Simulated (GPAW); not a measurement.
Ti3In:

```
In Ti
1.0
     0.00000    3.32106    3.32106
     3.32106    0.00000    3.32106
     3.32106    3.32106    0.00000
In Ti
1 3
Direct
  0.50000 0.50000 0.50000
  0.25000 0.25000 0.25000
  0.00000 0.00000 0.00000
  0.75000 0.75000 0.75000
```

The cell comes from a database or a generator and needn't be the stable form of this composition.

```yaml
Program: GPAW 26.7.0
Task: relaxation of cell and atoms
Functional: PBEsol
Potentials_or_basis: PAW data sets generated in the run's folder for this functional
Cutoff: 600 eV
Basis: pw
k_mesh: 6 × 6 × 6
Occupations: fermi-dirac, width 0.05 eV
Spin: no spin polarisation
```

At the start: pressure -5.9 GPa; volume 18.31 Å³/atom.

Problem. Where does the relaxation end?

Solution. Over 4 steps the energy falls by 15.3 meV/atom and the volume is 17.33 Å³/atom (-5.4 %); space group Fm-3m (No. 225, to 0.05 Å).

The path:
```csv
step,energy change (eV),largest force (eV/Å),pressure (GPa),volume (Å³)
1,0.0000,0.0000,-5.88,73.26
2,-0.0166,0.0000,-5.20,72.73
3,-0.0603,0.0000,0.36,69.09
4,-0.0613,0.0000,-0.02,69.31
```

Final structure:
```
In Ti
1.0
     0.00000    3.26029    3.26029
     3.26029    0.00000    3.26029
     3.26029    3.26029    0.00000
In Ti
1 3
Direct
  0.50000 0.50000 0.50000
  0.25000 0.25000 0.25000
  0.00000 0.00000 0.00000
  0.75000 0.75000 0.75000
```

Caveat: the real-space grid changes only in steps as the cell moves.

Run time: the PBEsol cell relaxation behind this (4 atoms in its input) needed 2.4 min of wall time on one thread of Arm Neoverse V2. The host was shared with other jobs, which can slow a run.
